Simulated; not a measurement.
## AgNO3 (R3m) under strain

A 5-atom cell of AgNO3 started from a crystallographic database, relaxed with r2SCAN+rVV10 in a plane-wave code. The symmetry is R3m (No. 160, trigonal); conventional cell a = 5.058 Å, c = 7.962 Å, 11.76 Å³ an atom. Around Ag lie 9 O at 2.61–2.62 Å; around N lie 3 O at 1.25 Å; around O lie 1 N at 1.25 Å and 3 Ag at 2.61–2.62 Å.

The axes x, y and z are those of this cell:
```yaml
crystal:
  lattice:
    - [2.52914, 1.46020, 2.65411]
    - [-2.52914, 1.46020, 2.65411]
    - [0.00000, -2.92040, 2.65411]
  atoms:
    - { symbol: Ag, position: [0.00742, 0.00742, 0.00742] }
    - { symbol: N, position: [0.42467, 0.42467, 0.42467] }
    - { symbol: O, position: [0.56535, 0.13581, 0.56535] }
    - { symbol: O, position: [0.56535, 0.56535, 0.13581] }
    - { symbol: O, position: [0.13581, 0.56535, 0.56535] }
```

Unstrained: PBE gives an indirect gap of 1.551 eV, from L to T; the least direct gap is 2.246 eV at k = (0.526, 0.474, 1/2). r2SCAN gives an indirect gap of 1.988 eV, from L to T; the least direct gap is 2.710 eV at T. The HSE06 gap is indirect, 3.387 eV (L to T), below the direct gap of 4.092 eV at T. Meshes: PBE 6×6×6, r2SCAN 6×6×6, HSE06 4×4×4. Strains are changes of length per length. After each strain the atoms were relaxed again with r2SCAN+rVV10 in this cell and within any symmetry left, so distortions that break it or need a larger cell weren't tested; points keep the names that they have in the unstrained zone. Spin-unpolarised throughout; all numbers are computed.

Changes of the least gap in eV (an overlap counts as a negative gap):
```tsv
strain	volume change (%)	space group	PBE	r2SCAN	HSE06
isotropic -5.62 % on every length	-15.9	R3m	-0.648	-0.687	-0.757
uniaxial +3.54 % along x	+3.5	Cm	+0.095	+0.102	+0.112
uniaxial -0.81 % along y	-0.8	Cm	-0.054	-0.057	-0.061
```

Isotropic -5.62 % on every length. HSE06: the gap goes from 3.387 to 2.630 eV (-0.757 eV). Stress change with PBE, compression positive: xx +20.24, yy +20.24, zz +11.26 GPa. For HSE06, dE_g/d ln V = 4.4 eV over this step.

Uniaxial +3.54 % along x, other directions held. HSE06: the gap goes from 3.387 to 3.499 eV (+0.112 eV); the L points, equivalent before, split by 109 meV, and the valence top lies at those like (0, 0, 1/2). Stress change with PBE, compression positive: xx -3.07, yy -2.57, zz -1.01, yz +0.18 GPa.

Uniaxial -0.81 % along y, other directions held. HSE06: the gap goes from 3.387 to 3.326 eV (-0.061 eV); the L points, equivalent before, split by 27 meV, and the valence top lies at those like (0, 0, 1/2). Stress change with PBE, compression positive: xx +0.67, yy +0.88, zz +0.27, yz +0.05 GPa.

The runs are scalar-relativistic, without spin-orbit coupling.

Where an edge lies off the special points, it is a point of the mesh or the k point where a search put PBE's edge or least direct gap, reused for the other functionals, whose own edges may lie a little apart.

Coordinates of k points refer to the reciprocal vectors of the primitive cell of the runs.

The meshes of the hybrids are coarse, so their gaps aren't converged to the digits shown.

Wall-clock times with 5 atoms in the input: PBE single point (4 runs), 1.8 to 4 s each; r2SCAN single point (4 runs), 3.6 to 8.5 s each; HSE06 single point (4 runs), 27 to 48 s each. They ran on 4 threads of Arm Neoverse V1. Launch command: `dft run input.yaml --threads 4 --pin off --max-ram 4608MiB --backend cpu --events-out ev --progress --plain --runs-dir out`. The times give a sense of scale, and aren't a controlled comparison. The hosts were shared with other jobs. The program was a development build.
